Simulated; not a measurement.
A 4-atom cell of MgZnO2 (R-3m) from a materials database, relaxed with r2SCAN, was run in a plane-wave code under altered settings. All numbers are computed, without spin polarisation but where a row says otherwise.

```xyz
4
Lattice="1.5003 0.8662 4.8750 -1.5003 0.8662 4.8750 0.0000 -1.7324 4.8750" Properties=species:S:1:pos:R:3 pbc="T T T"
Mg    0.0000    0.0000    0.0000
Zn    0.0000    0.0000    7.3124
O     0.0000    0.0000    3.6892
O     0.0000    0.0000   10.9357
```

The base run's other keys:
```yaml
kpoints:
  mp_grid: { grid: [4, 4, 4] }
hamiltonian:
  xc: hse06
scf:
  occupations: { method: fixed }
  n_extra_bands: 5
```

It takes 15 iterations with 707 plane waves at 420 eV and 13 k points, and leaves a mean stress of +0.25 GPa. The gap over this mesh is 4.481 eV. It ran on 4 threads of Arm Neoverse N1, on a shared host.

Outcomes, with energy and stress as changes against the base:
```tsv
setting	outcome	ΔF (meV/atom)	Δ mean stress (GPa)	gap on the mesh (eV)	iterations	wall time
PBE hybrid, exx coeff 0.1, omega 0.3 1/Å	converged	–	+3.9	3.287	14	12 s
PBE hybrid, exx coeff 0.1, omega 0.1 1/Å	converged	–	+3.7	3.520	12	12 s
PBE hybrid, exx coeff 1.0, omega 0.1 1/Å	converged	–	-16.6	11.940	24	16 s
PBE hybrid, exx coeff -0.2, omega 0.2078 1/Å	refused	–	–	–	–	0.04 s
scf.occupations: cold 0.5	converged	0.0	0.0	4.481	16	13 s
```
A dash marks a value that wasn't obtained or can't be compared. Stress is positive in compression. The base took 13 s.

- PBE hybrid, exx coeff 0.1, omega 0.3 1/Å. That is 10 % exact exchange, screened with ω = 0.3 1/Å, against HSE06's 25 % screened at 0.208 1/Å. The mean stress moves by +3.9 GPa and the gap on the mesh by -1.194 eV (to 3.287). Totals of different functionals aren't comparable.
- PBE hybrid, exx coeff 0.1, omega 0.1 1/Å. That is 10 % exact exchange, screened with ω = 0.1 1/Å, against HSE06's 25 % screened at 0.208 1/Å. The mean stress moves by +3.7 GPa and the gap on the mesh by -0.961 eV (to 3.520). Totals of different functionals aren't comparable. The program warns that on this mesh the truncation of the exchange isn't bounded, so part of the change can be an error of the mesh.
- PBE hybrid, exx coeff 1.0, omega 0.1 1/Å. That is 100 % exact exchange, screened with ω = 0.1 1/Å, against HSE06's 25 % screened at 0.208 1/Å. The mean stress moves by -16.6 GPa and the gap on the mesh by +7.460 eV (to 11.940). Totals of different functionals aren't comparable. The program warns that on this mesh the truncation of the exchange isn't bounded, so part of the change can be an error of the mesh.
- PBE hybrid, exx coeff -0.2, omega 0.2078 1/Å. The program doesn't start. Error: invalid value for `hamiltonian.xc.exx.coeff`: must be finite and in (0, 1]; got -0.2

Within 1 meV an atom, 0.1 GPa and 0.005 eV of the base stay: scf.occupations: cold 0.5.

The stress of a hybrid is loosely converged in these runs.

The meshes of the hybrids are coarse, so their gaps aren't converged to the digits shown.
